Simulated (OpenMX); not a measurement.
BiO under changes of volume

One of the cells (22.063 Å³/atom); the others are scaled copies at fixed shape and fractional positions:

```
Bi O
1.0
     2.01314    1.16229    3.14301
    -2.01314    1.16229    3.14301
     0.00000   -2.32458    3.14301
Bi O
1 1
Direct
  0.00727 0.00727 0.00727
  0.26773 0.26773 0.26773
```

The cell comes from a database or a generator and needn't be the stable form of this composition.

```yaml
Program: OpenMX 3.8.5
Functional: PBE
Potentials_or_basis: OpenMX 2013 PBE set, Bi8.0-s3p2d2f1, O6.0-s2p2d1, fixed grid of 45 × 45 × 45 points
k_mesh: 9 × 9 × 9
Occupations: fermi-dirac, width 0.05 eV
Spin: no spin polarisation
```

| volume (Å³/atom) | energy over the lowest point (meV/atom) | largest force (eV/Å) |
| --- | --- | --- |
| 20.332 | 57.55 | 0.060 |
| 20.765 | 35.58 | 0.049 |
| 21.197 | 19.36 | 0.029 |
| 22.063 | 2.02 | 0.012 |
| 22.495 | 0.00 | 0.005 |
| 22.928 | ? | ? |

What does the run at 22.928 Å³/atom give?

Energy over the lowest point 1.64 meV/atom; largest force 0.012 eV/Å.

Worked out: A Birch-Murnaghan fit of order 3 (a polynomial in V^(-2/3)) to the other rows has its minimum at 22.50 Å³/atom, just outside them, with B0 = V·E''(V) = 75 GPa and B' = 4.0 at fixed shape and positions, which overstates the stiffness. It gives 1.88 meV/atom at 22.928 Å³/atom, against the run's 1.64.

Energies are extrapolated to zero smearing.

Caveats: the basis has few d functions beyond the semicore shells, which can make volumes several per cent too large; the basis of atomic orbitals isn't converged, which shifts pressures, moduli and gaps; an odd number of electrons without spin polarisation forces a metal; a magnetic or distorted state may lie lower.

Time and hardware: 6 timed runs behind this (PBE single point; inputs of 2 atoms) took 1.8 to 2 min of wall time each (median 1.9 min), on one thread of Arm Neoverse V1. Launch command: `openmx BiO.dat -nt 1 > BiO.std`. The hosts were shared with other jobs, which can slow a run.
